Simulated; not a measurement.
# Debugging a calculation of MnPt3

Intended: MnPt3, PBE, plane waves and PAW. The input:

```yaml
crystal:
  lattice:
    - [3.897, 0.0, 0.0]
    - [0.0, 3.897, 0.0]
    - [0.0, 0.0, 3.897]
  atoms:
    - { symbol: Mn, position: [0.0, 0.0, 0.0], spin: 4.13 }
    - { symbol: Pt, position: [0.0, 0.5, 0.5], spin: 0.17 }
    - { symbol: Pt, position: [0.5, 0.0, 0.5], spin: 0.17 }
    - { symbol: Pt, position: [0.5, 0.5, 0.0], spin: 0.17 }
basis:
  ecutwfc: 420
kpoints:
  mp_grid: { grid: [12, 12, 12] }
hamiltonian:
  xc: pbe
scf:
  occupations: { method: gaussian, width: 0.1 }
  max_iter: 2
output:
  forces: true
  stress: true
  eigenvalues: true
  populations: true
magnetization:
  spin_polarized: true
```

Command:

```bash
dft run input.yaml --threads 1 --pin off --max-ram 2560MiB --backend cpu --events-out ev --progress --plain --runs-dir out
```

Output, shortened (HF is the Harris–Foulkes energy, dr2 the density residual in eV):

```text
Pseudopotential: Mn, paw, valence charge 15, recommended cutoff 420 eV (normal)
Pseudopotential: Pt, paw, valence charge 18, recommended cutoff 420 eV (normal)
Crystal: 4 atoms, lattice volume = 59.182 Å³
Basis set: ecut = 420 eV, 1189 PW (Γ), exchange–correlation on 54×54×54 points (8 copies of the dense FFT grid, shifted against one another)
Bands: 45, of which v1, the nominal top of the filled ones, is band 35 counted from 1 (34 counted from 0)
Symmetry: 48 space group operations
Space group: Pm-3m (ITA 221), of the structure as read, at distance tolerance 3.9e-5 Å
k-points: 84 of 1728
Initial density: superposition of atomic densities
Starting moments: Σ|m| = 4.64 μB on 4 of 4 sites
SCF iter   1: HF=-41470.456809 eV  Δρ=7.88e-2 (↑7.15e-2 ↓7.88e-2) dr2=1.87e1  dr2_m=4.35e-2  M=4.301 μB ∫|m|=4.393 μB
spin=Collinear: Kerker preconditioning applied to the charge; magnetization (m = ρ↑ − ρ↓) channel mixes plain (no charge-response kernel on spin).
SCF iter   2: HF=-41470.252946 eV  Δρ=5.05e-2 (↑4.00e-2 ↓5.05e-2) dr2=7.85e0  dr2_m=2.02e-2  M=4.274 μB ∫|m|=4.400 μB
Error: did not converge after 2 iterations: dr2 = 7.85e0 (threshold 1.00e-7), under the density mixer `msr1`, which `scf.mixing.algorithm: auto` chose by the deck's other keys (type `scf.mixing.algorithm: msr1` to keep it); raise `scf.max_iter`, which need not help a stalled SCF …
```

Task: Why did this happen?

Result: The fault is too few SCF iterations allowed. The limit came before the density residual met its threshold. The cure is a higher or no limit.

The change to the input (which also takes the starting moments of the reference run):

```diff
 crystal:
   atoms:
-    - { symbol: Pt, position: [0.0, 0.5, 0.5], spin: 0.17 }
-    - { symbol: Pt, position: [0.5, 0.0, 0.5], spin: 0.17 }
-    - { symbol: Pt, position: [0.5, 0.5, 0.0], spin: 0.17 }
+    - { symbol: Pt, position: [0.0, 0.5, 0.5], spin: 0.14 }
+    - { symbol: Pt, position: [0.5, 0.0, 0.5], spin: 0.14 }
+    - { symbol: Pt, position: [0.5, 0.5, 0.0], spin: 0.14 }
 scf:
-  max_iter: 2
```

With the mended input the run converges and gives site moments (μB) Mn +3.76, Pt +0.15 (×3), no gap.

Time of the mended run: 40 s on 1 thread of Arm Neoverse V1, on a shared host, peak memory 0.58 GiB.